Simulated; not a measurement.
The elements of this relaxed crystal are hidden behind letters.

```
lattice vectors (Å)
   6.1139    0.0000    0.0000
   0.0000    3.0524    0.0000
   0.0000    0.0000    4.5678
fractional positions
X 0.1775 0.2500 0.1223
X 0.8225 0.7500 0.8777
X 0.3225 0.7500 0.6223
X 0.6775 0.2500 0.3777
Z 0.0299 0.2500 0.5988
Z 0.9701 0.7500 0.4012
Z 0.4701 0.7500 0.0988
Z 0.5299 0.2500 0.9012
```

Level of theory: DFT PBE, scalar-relativistic, plane waves, PAW. Plane waves to 420 eV, a 6×12×8 mesh through Γ for the 8-atom cell and 0.10 eV Gaussian smearing; no spin polarisation.

| Property | Result |
| --- | --- |
| Space group | Pnma (No. 62) |
| Conventional cell | a = 6.114 Å, b = 3.052 Å, c = 4.568 Å |
| Volume per atom | 10.66 Å³ |
| Density | 4.57 g/cm³ |
| Formation energy | −0.84 eV/atom |
| Gap on the 6×12×8 mesh of the 8-atom cell | 0 eV (a metal) |

Energies are uncorrected and count from the elements' standard states at the same level.

Question: X is a d-block element of period 4 and Z is a p-block element of period 2. Which elements are they?

Answer: X = Ti, Z = B, so the formula is TiB, here in the FeB type. Density times volume gives a mean mass of 4.57 × 10.66/1.6605 = 29.3 u per atom, and this set has 29.3 u. Among the elements that the hints allow, noble gases aside, only these give it. Ti has 6 B at 2.35–2.38 Å, 1 B at 2.56 Å and 8 Ti at 2.88–3.05 Å; B is surrounded by 2 B at 1.81 Å, 6 Ti at 2.35–2.38 Å and 1 Ti at 2.56 Å.

A structure relaxed within its symmetry needn't be a true minimum.

Wall times with 8 atoms in the input, where recorded: PBE single point (2 runs), 17 to 93 s each; PBE cell relaxation, 8.1 min. They ran on one thread of Intel Xeon at 2.5 GHz (Skylake/Cascade Lake). Launch command: `dft run input.yaml --threads 1 --pin off --max-ram 2560MiB --backend cpu --events-out ev --progress --plain --runs-dir out`. The times give a sense of scale, and aren't a controlled comparison. The hosts were shared, so the times are rough. The program was a development build.
